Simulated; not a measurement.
Relax this structure to zero stress and force, keeping its symmetry:

```
Ni Te Se
1.0
     3.71942    0.00000    0.00000
    -1.85971    3.22111    0.00000
     0.00000    0.00000    5.15677
Ni Te Se
1 1 1
Direct
  0.00000 0.00000 0.01287
  0.66667 0.33333 0.74931
  0.33333 0.66667 0.23782
```

Theory: DFT PBE+D3(BJ), scalar-relativistic, plane waves, PAW.

Cutoff 420 eV; k points 15×15×8 on the computed 3-atom cell (Γ-centred); Gaussian smearing, width 0.10 eV; no spin polarisation.

What does it relax to?

The volume decreases by 1.18 Å³/atom to 19.42 Å³/atom, and the energy falls by 15.9 meV/atom. Final structure:
```cif
data_structure
_symmetry_space_group_name_H-M 'P 1'
_symmetry_Int_Tables_number 1
_cell_length_a 3.7079
_cell_length_b 3.7079
_cell_length_c 4.8920
_cell_angle_alpha 90.000
_cell_angle_beta 90.000
_cell_angle_gamma 120.000
_cell_volume 58.25
loop_
_atom_site_label
_atom_site_type_symbol
_atom_site_fract_x
_atom_site_fract_y
_atom_site_fract_z
_atom_site_occupancy
Ni1 Ni 0.00000 0.00000 0.01425 1
Te1 Te 0.66667 0.33333 0.73464 1
Se1 Se 0.33333 0.66667 0.25111 1
```

 Spin polarisation was left out, and a magnetic state may lie lower.

Cost: 1 run of about 5.8 core-minutes, on Arm Neoverse V2 (shared hosts).